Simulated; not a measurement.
Crystal: TaCo2.

```
Ta Co
1.0
     0.00000    3.35500    3.35500
     3.35500    0.00000    3.35500
     3.35500    3.35500    0.00000
Ta Co
2 4
Direct
  0.75000 0.75000 0.75000
  0.50000 0.50000 0.50000
  0.12500 0.62500 0.12500
  0.12500 0.12500 0.62500
  0.62500 0.12500 0.12500
  0.12500 0.12500 0.12500
```

| Quantity | Value |
| --- | --- |
| Program | unnamed code |
| Task | single point |
| Functional | PBE |
| Potentials or basis | built-in PAW |
| Cutoff | 420 eV (not typed: the program's choice for these potentials) |
| k mesh | 7 × 7 × 7 |
| Occupations | fermi-dirac, width 0.05 eV |
| Spin | collinear spin, ferromagnetic start |
| Starting moments | [0.0, 0.0, 2.0, 2.0, 2.0, 2.0] μB |

On this cell: pressure 1.8 GPa; largest force zero by symmetry; net moment 1.36 μB per cell; site moments Ta -0.03; Co +0.37 μB; band gap on the k mesh none (metal or under the smearing width).

The same run follows on a disturbed copy (atoms moved at random, drawn with an rms of 0.05 Å):

```xyz
6
Lattice="0.0000 3.3550 3.3550 3.3550 0.0000 3.3550 3.3550 3.3550 0.0000" Properties=species:S:1:pos:R:3 pbc="T T T"
Ta    4.9975    5.0314    5.0612
Ta    3.3936    3.3600    3.3618
Co    2.4931    0.7975    2.5006
Co    2.5096    2.5066    0.8278
Co    0.8664    2.5292    2.5207
Co    0.8433    0.8300    0.8653
```

Task: What changes?

Result: The energy (extrapolated to zero smearing) moves by +5.9 meV/atom; pressure 2.1 GPa; largest force 0.503 eV/Å; net moment 1.33 μB per cell; site moments Ta -0.03; Co +0.36, +0.35 μB; band gap on the k mesh none (metal or under the smearing width).

Forces in eV/Å, atoms in the order of the input:
```
Ta   0.417 -0.056 -0.185
Ta  -0.466 -0.077  0.075
Co   0.319  0.237  0.215
Co   0.161 -0.085  0.093
Co  -0.024 -0.035  0.096
Co  -0.407  0.017 -0.295
```

Stress tensor (GPa, compression positive):
```
 2.11 -0.17  0.08
-0.17  2.01  0.97
 0.08  0.97  2.15
```

Of two timed runs behind this (PBE single point; inputs of 6 atoms), the shorter needed 15 s of wall time and the longer 3.4 min, on 2 threads of Arm Neoverse V1. Launch command: `dft run input.yaml --threads 2 --pin off --max-ram 5120MiB --backend cpu --events-out ev --progress --plain --runs-dir out`. The hosts were shared, and the program was a development build.
